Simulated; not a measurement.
Method: DFT PBE, scalar-relativistic, plane waves, PAW. All cells share a 420 eV cutoff and Γ-centred k meshes spaced at most about 0.3 Å⁻¹ (2π included). No spin polarisation.

Each guess is relaxed in cell and atoms at zero pressure, on a coarse mesh first where it starts far from rest and then on a converged one. The steps can't lower the symmetry of the start, but it can rise. Energies are static (0 K, no zero-point motion).

Two unrelaxed guesses for Al₃GaN₄:

A.

```xyz
8
Lattice="-2.3704 2.3704 4.7408 2.3704 -2.3704 4.7408 2.3704 2.3704 -4.7408" Properties=species:S:1:pos:R:3 pbc="T T T"
Al    0.0000    0.0000    0.0000
Al    2.3704    0.0000    2.3704
Al    0.0000    2.3704    2.3704
Ga    0.0000    0.0000    4.7408
N     0.0000    0.0000    7.1111
N     0.0000    0.0000    2.3704
N     0.0000    2.3704    0.0000
N     2.3704    0.0000    0.0000
```

B.

```xyz
8
Lattice="3.3522 0.0000 0.0000 0.0000 3.3522 0.0000 0.0000 0.0000 9.4815" Properties=species:S:1:pos:R:3 pbc="T T T"
Al    1.6761    1.6761    2.3704
Al    0.0000    0.0000    4.7408
Al    1.6761    1.6761    7.1111
Ga    0.0000    0.0000    0.0000
N     1.6761    0.0000    1.1852
N     0.0000    1.6761    3.5556
N     1.6761    0.0000    5.9260
N     0.0000    1.6761    8.2963
```

Problem. Where do they end, and which end is lower?

Solution. B ends lower, by 253 meV/atom. A: I4/mmm at 13.3 Å³/atom → I4/mmm at 8.8 Å³/atom; B: P-4m2 at 13.3 Å³/atom → P-4m2 at 10.9 Å³/atom. Counting N atoms around Al and Ga (those within 1.25 times the shortest such distance or 1.15 times the sum of covalent radii), the end of A has Al 6, Ga 6 and the end of B has Al 4, Ga 4. End of A. Conventional cell: a = 4.122 Å, c = 8.255 Å. Al on a site of symmetry 4/mmm has 6 N at 2.01–2.06 Å; Ga is surrounded by 6 N at 2.06–2.11 Å; N on a site of symmetry 4mm is surrounded by 5 Al at 2.01–2.06 Å and 1 Ga at 2.11 Å; 2 more sites not described. End of B. Conventional cell: a = 3.142 Å, c = 8.860 Å. Al on a site of symmetry 2mm is surrounded by 4 N at 1.90–1.91 Å; Ga is surrounded by 4 N at 1.96 Å; N on its first site is surrounded by 2 Al at 1.90 Å and 2 Ga at 1.96 Å; 2 more sites not described.

Ends held by symmetry can be saddle points. Neither end is the lowest form computed: that has Al and Ga ordered on wurtzite sites, space group Pm (No. 6), is reached from a Materials Project cell and lies 15 meV/atom below the better end. Some candidate types were left out of the draw beforehand, so a known form may be missing.
